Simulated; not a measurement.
InAg3: computed DOS

Space group Pm-3m (No. 221). a = 4.144 Å, b = 4.144 Å, c = 4.144 Å, α = 90.00°, β = 90.00°, γ = 90.00°
```tsv
atom	site	symmetry	x	y	z
In	1a	m-3m	0.0000	0.0000	0.0000
Ag	3c	4/mm.m	0.0000	0.5000	0.5000
```

The runs use the primitive cell with vectors (4.144, 0.000, 0.000), (0.000, 4.144, 0.000), (0.000, 0.000, 4.144) Å, to which the k mesh refers.

The geometry is COD entry 1510013, unchecked; take it as a test cell.

Spin–orbit coupling is left out, though it moves levels of the heavy atoms by tenths of an eV or more.

Method: DFT, PBE, all-electron LAPW, scalar-relativistic.

Sampling and basis: a Γ-centred 9×9×9 k mesh, Fermi–Dirac smearing of 0.03 eV, basis error target 1 meV/atom, no spin polarisation.

States per eV and cell, averaged over 0.6 eV, from -9.4 to 5.4 eV, with energies (bin centres) from the Fermi level; empty bins are left out. The partial columns, the largest 3 alone, are projections on Löwdin-orthogonalised atomic shells (those that the program's projection atoms carry: the occupied ones and, for some elements, an empty d or f shell; other empty shells have no column), summed over atoms of an element. Weights on diffuse s and p shells depend on that basis and aren't pure angular character.

| E (eV) | total | Ag 4d | In 5p | Ag 5s |
| --- | --- | --- | --- | --- |
| -9.2 | 0.21 | 0.01 | 0.01 | 0.12 |
| -8.6 | 0.48 | 0.03 | 0.05 | 0.22 |
| -8.0 | 1.15 | 0.23 | 0.09 | 0.33 |
| -7.4 | 1.50 | 0.57 | 0.06 | 0.18 |
| -6.8 | 0.69 | 0.48 | 0.08 | 0.10 |
| -6.2 | 8.95 | 7.49 | 0.67 | 0.68 |
| -5.6 | 10.71 | 10.01 | 0.41 | 0.21 |
| -5.0 | 9.81 | 9.18 | 0.38 | 0.17 |
| -4.4 | 12.89 | 12.50 | 0.16 | 0.15 |
| -3.8 | 6.55 | 6.09 | 0.14 | 0.17 |
| -3.2 | 1.73 | 1.08 | 0.19 | 0.23 |
| -2.6 | 1.20 | 0.41 | 0.21 | 0.32 |
| -2.0 | 0.86 | 0.22 | 0.31 | 0.14 |
| -1.4 | 1.06 | 0.28 | 0.45 | 0.18 |
| -0.8 | 1.29 | 0.26 | 0.56 | 0.26 |
| -0.2 | 1.29 | 0.19 | 0.63 | 0.24 |
| 0.4 | 1.14 | 0.14 | 0.55 | 0.21 |
| 1.0 | 1.08 | 0.12 | 0.49 | 0.20 |
| 1.6 | 1.07 | 0.10 | 0.47 | 0.22 |
| 2.2 | 1.00 | 0.08 | 0.35 | 0.34 |
| 2.8 | 1.23 | 0.08 | 0.37 | 0.46 |
| 3.4 | 1.39 | 0.07 | 0.33 | 0.54 |
| 4.0 | 1.41 | 0.05 | 0.24 | 0.57 |
| 4.6 | 1.46 | 0.04 | 0.25 | 0.50 |
| 5.2 | 1.45 | 0.03 | 0.24 | 0.51 |

Where is the centre of the filled Ag 4d states between -14 eV and the top of the filled states?

-4.94 eV from the Fermi level.

Cost: the run behind this (4 atoms in its input) took 21 s (wall time) on one thread (processor not recorded). The program was a development build.
